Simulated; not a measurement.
## CoSn₂: how the energy converges with the cutoff

CoSn₂, I4/mcm, a = 6.365 Å, c = 5.457 Å. The structure is a COD entry; whether it is the stable form wasn't checked. The program: PBE, PAW, cutoff varied, Γ-centred 8×8×8 mesh on 6 atoms, Gaussian smearing 0.10 eV; no spin polarisation. Single points at one geometry, the cutoff alone changed; ΔE is the energy at zero smearing over the run at 850 eV (runs within 0.3 meV/atom of it are left out). The runs up to 380 eV lie under the cutoff recommended for these PAW datasets.

```
cutoff (eV)  ΔE (meV/atom)
        150              ?
        200       10583.29
        250        1665.46
        300         204.02
        350          18.53
        380           5.19
        420           2.23
        460           1.13
        520           0.47
```

Question: Assume ΔE falls exponentially with the cutoff, fit y = ln ΔE against x, the cutoff in eV, to the other rows, and predict the missing value.

Answer: y = 9.267, 7.418, 5.318, 2.919, 1.647, 0.802, 0.122, -0.755. Means x = 360.0, y = 3.3422; Σ(Δx)² = 81000, ΣΔxΔy = -2675; the slope is their ratio. y = 15.23 − 0.03302 x, a factor of ten per 70 eV. At 150 eV this gives ΔE = 29056.57 meV/atom. The run gave 62130.28, a ratio of 0.47. Between neighbouring rows the decay runs from a factor of ten per 48 eV to one per 157 eV, so one exponential is only a rough guide. The fast fall gives way to a slow tail, so a fit to low cutoffs promises convergence too early.

Timing: 12 of the runs behind this (PBE single point; inputs of 6 atoms) took 2.8 to 20 s of wall time each (median 7.4 s), on one thread of AMD EPYC 9R45 (Zen 5). Launch command: `dft run input.yaml --threads 1 --pin off --max-ram 2560MiB --backend cpu --events-out ev --progress --plain --runs-dir out`. The hosts were shared, so the times are rough. The program was a development build.
